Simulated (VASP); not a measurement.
Write the native input for VASP 6.6.1 that does the following.

* Task: single point
* Functional: PBEsol
* Potentials or basis: VASP PAW PBE potentials, release 64 (Sr_sv, Fe, O)
* Cutoff: 520 eV
* k mesh: 5 × 5 × 5
* Occupations: fermi-dirac, width 0.05 eV
* Spin: collinear spin, ferromagnetic start
* Starting moments: [0.0, 3.0, 0.0, 0.0, 0.0] μB
* Further INCAR settings: ALGO = Fast; EDIFF = 1e-06

The structure of SrFeO3 lies in POSCAR:

```
SrFeO3
1.0
    3.8288137933      0.0000000000      0.0000000000
    0.0000000000      3.8288137933      0.0000000000
    0.0000000000      0.0000000000      3.8288137933
Sr Fe O
1 1 3
Direct
    0.0000000000      0.0000000000      0.0000000000
    0.5000000000      0.5000000000      0.5000000000
    0.5000000000      0.5000000000      0.0000000000
    0.5000000000      0.0000000000      0.5000000000
    0.0000000000      0.5000000000      0.5000000000
```

The cell is a database's computed one.

These files were run (other wordings do the same):

INCAR

```
SYSTEM = SrFeO3
PREC     = Accurate       ! precision mode
ENCUT    = 520            ! plane-wave cutoff, eV
EDIFF    = 1E-6           ! SCF threshold, eV
ISMEAR   = -1             ! smearing method
SIGMA    = 0.05           ! smearing width, eV
LREAL    = .FALSE.        ! projectors in reciprocal space
LASPH    = .TRUE.         ! aspherical terms in the spheres
NELM     = 100            ! most SCF steps
ALGO     = Fast           ! electronic algorithm
ISIF     = 2              ! what is computed and relaxed
LWAVE    = .FALSE.        ! write WAVECAR
LCHARG   = .FALSE.        ! write CHGCAR
ISPIN    = 2              ! spin polarisation
MAGMOM   = 0 3 0 0 0      ! initial moments
LORBIT   = 11             ! projections on sites
LMAXMIX  = 4              ! l up to which the mixer works
GGA      = PS             ! functional
```

KPOINTS

```
regular mesh
0
G
  5 5 5
  0 0 0
```

Potentials or basis: VASP PAW PBE potentials, release 64 (Sr_sv, Fe, O).

Command:

```bash
$ cat potpaw_PBE.64/Sr_sv/POTCAR potpaw_PBE.64/Fe/POTCAR potpaw_PBE.64/O/POTCAR > POTCAR
$ mpirun -np 1 vasp_std > vasp.out
```

It gave:

```yaml
Pressure: -5.9 GPa
Band_gap_on_the_k_mesh: none (metal or under the smearing width)
Net_moment: 3.10 μB per cell
Site_moments: Sr +0.01; Fe +2.58; O +0.12 μB
Valence_electrons_inside_the_program's_atomic_spheres: Sr 7.99; Fe 7.19; O 4.97
```

Caveat: the PAW data sets were made with another functional, which shifts forces and pressure a little; a cell with one magnetic atom can't hold antiferromagnetic order, which such compounds often take; semilocal functionals often make such compounds metallic where correlation or magnetic order opens a gap, which also shifts bond lengths.

Wall time 80 s on 1 thread of AMD EPYC 7R43 64-Core Processor (Zen 3), on a shared host, peak memory 0.14 GiB.
